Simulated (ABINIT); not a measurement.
Crystal: TiCo3.

```
Co Ti
1.0
     3.57100    0.00000    0.00000
     0.00000    3.57100    0.00000
     0.00000    0.00000    3.57100
Co Ti
3 1
Cartesian
  1.7855 1.7855 0.0000
  1.7855 0.0000 1.7855
  0.0000 1.7855 1.7855
  0.0000 0.0000 0.0000
```

Base run:

* Program: ABINIT 10.8.3 (patched build)
* Functional: PBEsol
* Potentials or basis: JTH PAW PBE v2.0
* Cutoff: 707 eV
* k mesh: 8 × 8 × 8
* Occupations: fermi-dirac, width 0.05 eV
* Spin: collinear spin, ferromagnetic start
* Starting moments: [2.0, 2.0, 2.0, 1.0] μB

Its results: band gap on the k mesh none (metal or under the smearing width); pressure -5.7 GPa; net moment 1.60 μB per cell; site moments Co +0.65; Ti -0.23 μB.

Question: The run is repeated on the same cell with these changes: k mesh from 8 × 8 × 8 to 7 × 7 × 7. What comes out?

Answer: Band gap on the k mesh none (metal or under the smearing width); pressure -6.9 GPa; net moment 0.98 μB per cell; site moments Co +0.39; Ti -0.12 μB.

Caveats: small starting moments can end in a higher magnetic state in this program; the PAW data sets were made with another functional, which shifts forces and pressure a little.

Wall time of the runs with 4 atoms in the input: PBEsol band structure, 6.8 min; PBEsol single point, 7.2 min. They ran on one thread of Arm Neoverse V2. Launch command: `abinit run.abi > log 2>&1`. This isn't a like-for-like benchmark. The hosts were shared with other jobs.
